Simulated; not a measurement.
**Relativity in RbAu**

```yaml
crystal:
  lattice:
    - [4.09800, 0.00000, 0.00000]
    - [0.00000, 4.09800, 0.00000]
    - [0.00000, 0.00000, 4.09800]
  atoms:
    - { symbol: Rb, position: [0.50000, 0.50000, 0.50000] }
    - { symbol: Au, position: [0.00000, 0.00000, 0.00000] }
```

Atoms are numbered in the order listed.

The structure is an experimental refinement, used without relaxation.

One fixed cell is solved with PBE by PAW (frozen-core files) under different relativistic treatments. Pressure is positive in compression.

Settings: a Γ-centred 9×9×9 k mesh, Fermi–Dirac smearing of 0.05 eV, cutoff 420 eV, no spin polarisation.

Gaps under 0.4 eV may close at points that the mesh misses.

| setting | P (GPa) | gap over the k mesh and a high-symmetry path (eV) | lowest level at Γ above −25 eV, from the valence-band top or, without a gap, the Fermi level (eV) |
| --- | --- | --- | --- |
| scalar-relativistic | ? | 0.23 | ? |
| with spin–orbit coupling | 0.93 | 0.20 | -11.61 |

Q: Fill in "lowest level at Γ above −25 eV, from the valence-band top or, without a gap, the Fermi level (eV)" for the row "scalar-relativistic".

A: -11.04.

Q: Give the missing entry: row "scalar-relativistic", column "P (GPa)".

A: 1.00.

Time and hardware: of two timed runs behind this (inputs of 2 atoms), the shorter needed 11 s of wall time and the longer 31 s, on one thread of Arm Neoverse V2. Launch command: `dft run input.yaml --threads 1 --pin off --max-ram 2048MiB --backend cpu --events-out ev --progress --plain --runs-dir out`. The hosts were shared with other jobs. The program was a development build.
